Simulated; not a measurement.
# CaMg under changes of volume

One of the cells (31.317 Å³/atom); the others are scaled copies at fixed shape and fractional positions:

```
Ca Mg
1.0
     4.02737    0.00000    0.00000
     0.00000    4.02737    0.00000
     0.00000    0.00000    3.86162
Ca Mg
1 1
Direct
  0.00000 0.00000 0.50000
  0.50000 0.50000 0.00000
```

The cell comes from a database or a generator and needn't be the stable form of this composition.

* Program: an electronic-structure code
* Functional: PBE
* Potentials or basis: built-in PAW
* Cutoff: 420 eV (not typed: the program's choice for these potentials)
* k mesh: 7 × 7 × 7
* Occupations: fermi-dirac, width 0.05 eV
* Spin: no spin polarisation

```csv
volume (Å³/atom),energy over the lowest point (meV/atom),pressure (GPa)
29.438,8.19,1.6
30.065,3.14,1.0
30.691,0.49,0.4
31.317,0.00,-0.1
31.944,1.48,-0.6
32.570,4.73,-1.0
33.196,?,?
```

Task: What does the run at 33.196 Å³/atom give?

Result: Energy over the lowest point 9.60 meV/atom; pressure -1.4 GPa.

Worked out: A Birch-Murnaghan fit of order 3 (a polynomial in V^(-2/3)) to the other rows has its minimum at 31.15 Å³/atom with B0 = V·E''(V) = 26 GPa and B' = 3.9 at fixed shape and positions, which overstates the stiffness. It gives 9.59 meV/atom at 33.196 Å³/atom, against the run's 9.60, and -dE/dV = -1.4 GPa, against -1.4.

Energies are extrapolated to zero smearing.

Run times: 7 timed runs behind this (PBE single point; inputs of 2 atoms) took 1.4 to 3.5 s of wall time each (median 1.8 s), on 2 threads of Intel Xeon at 2.7 GHz. Launch command: `dft run input.yaml --threads 2 --pin off --max-ram 5120MiB --backend cpu --events-out ev --progress --plain --runs-dir out`. The hosts were shared, and the program was a development build.
